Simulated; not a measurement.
# Band structure of ZnS

```
Zn S
1.0
     0.00000    2.70465    2.70465
     2.70465    0.00000    2.70465
     2.70465    2.70465    0.00000
Zn S
1 1
Direct
  0.00000 0.00000 0.00000
  0.75000 0.75000 0.75000
```

Atoms are numbered in the order listed.

Conventional cell: a = 5.409 Å, b = 5.409 Å, c = 5.409 Å, α = 90.00°, β = 90.00°, γ = 90.00°. Around Zn (atom 1) lie 4 S at 2.34 Å. S (atom 2) has 4 Zn at 2.34 Å as nearest neighbours.

The cell is COD entry 9000107, as deposited and not checked against the literature; nothing was relaxed.

These are results of an electronic-structure code, DFT, PBE, all-electron LAPW, scalar-relativistic, not measurements.

The runs use a Γ-centred 8×8×8 k mesh, Fermi–Dirac smearing of 0.01 eV, basis error target 0.25 meV/atom, no spin polarisation.

Points in fractions of the reciprocal vectors of this cell: Γ (0, 0, 0), X (-0.5, -0.5, 0), U (-0.375, -0.375, 0.25), K (-0.375, 0, 0.375), L (0, 0, 0.5), W (-0.5, -0.25, 0.25). The path joins them by straight lines in the order Γ–X–U–K–Γ–L–W–X; legs that retrace an earlier one aren't tabulated. Energies are in eV from the top of the valence band.

Question: Metal or insulator at this level of theory?

Answer: An insulator or semiconductor: gap 2.10 eV, direct at Γ.

Question: Tabulate bands 14 to 19, counted from the lowest band of the run, along the path.

Answer: 
```csv
k (1/Å),point,band 14,band 15,band 16,band 17,band 18,band 19
0.00,Γ,-5.83,0.00,0.00,0.00,2.10,6.37
0.17,,-5.82,-0.45,-0.14,-0.14,2.60,6.11
0.33,,-5.81,-1.28,-0.51,-0.51,3.51,5.51
0.50,,-5.80,-2.14,-0.99,-0.99,4.30,4.85
0.66,,-5.78,-2.96,-1.46,-1.46,4.25,4.57
0.83,,-5.77,-3.70,-1.85,-1.85,3.80,4.39
1.00,,-5.70,-4.29,-2.11,-2.11,3.51,4.16
1.16,X,-5.61,-4.54,-2.21,-2.21,3.41,4.07
1.22,,-5.61,-4.54,-2.24,-2.20,3.45,4.11
1.28,,-5.59,-4.55,-2.35,-2.17,3.54,4.22
1.34,,-5.57,-4.55,-2.50,-2.13,3.66,4.44
1.40,,-5.55,-4.56,-2.67,-2.06,3.78,4.76
1.45,,-5.52,-4.57,-2.84,-1.99,3.89,5.14
1.51,,-5.49,-4.59,-2.99,-1.90,4.01,5.55
1.57,U,-5.48,-4.60,-3.09,-1.79,4.13,5.95
1.67,,-5.48,-4.60,-3.09,-1.81,4.33,6.12
1.78,,-5.49,-4.60,-3.01,-1.94,4.78,6.21
1.88,,-5.49,-4.60,-2.92,-2.07,5.33,6.07
1.98,,-5.49,-4.60,-2.92,-2.07,5.33,6.07
2.08,,-5.49,-4.60,-3.01,-1.94,4.78,6.21
2.18,,-5.48,-4.60,-3.09,-1.81,4.33,6.12
2.28,K,-5.48,-4.60,-3.09,-1.79,4.13,5.95
2.46,,-5.59,-4.52,-3.09,-1.43,4.52,6.62
2.64,,-5.75,-4.13,-2.69,-1.03,4.81,6.63
2.81,,-5.78,-3.49,-2.05,-0.65,4.69,6.71
2.99,,-5.81,-2.64,-1.32,-0.35,4.17,6.21
3.16,,-5.82,-1.63,-0.64,-0.14,3.44,6.08
3.34,,-5.83,-0.59,-0.17,-0.03,2.62,6.24
3.52,Γ,-5.83,0.00,0.00,0.00,2.10,6.37
3.66,,-5.83,-0.45,-0.05,-0.05,2.47,6.32
3.80,,-5.83,-1.35,-0.19,-0.19,3.06,6.30
3.95,,-5.83,-2.34,-0.37,-0.37,3.41,6.61
4.09,,-5.82,-3.29,-0.56,-0.56,3.47,7.03
4.23,,-5.81,-4.15,-0.72,-0.72,3.40,7.00
4.38,,-5.80,-4.86,-0.82,-0.82,3.33,6.93
4.52,L,-5.62,-5.27,-0.86,-0.86,3.30,6.90
4.64,,-5.61,-5.23,-1.06,-0.91,3.51,6.72
4.76,,-5.59,-5.12,-1.53,-1.06,4.01,6.36
4.87,,-5.57,-4.95,-2.07,-1.30,4.58,6.05
4.99,,-5.54,-4.77,-2.56,-1.62,5.09,5.90
5.11,,-5.50,-4.63,-2.87,-1.99,5.41,5.96
5.23,,-5.45,-4.57,-2.91,-2.38,5.60,6.04
5.34,W,-5.43,-4.57,-2.73,-2.70,5.69,6.01
5.43,,-5.44,-4.57,-2.71,-2.68,5.47,5.85
5.51,,-5.46,-4.56,-2.64,-2.61,5.01,5.47
5.59,,-5.50,-4.56,-2.54,-2.52,4.51,5.05
5.67,,-5.54,-4.55,-2.42,-2.41,4.06,4.66
5.76,,-5.58,-4.55,-2.31,-2.31,3.71,4.34
5.84,,-5.60,-4.54,-2.24,-2.23,3.49,4.14
5.92,X,-5.61,-4.54,-2.21,-2.21,3.41,4.07
```

The run behind this (2 atoms in its input) took 17 s on one thread (processor not recorded). Command: `dft run input.yaml --threads 1 --pin off --max-ram 2048MiB --backend cpu --events-out ev --progress --plain --runs-dir out`. The program was a development build.
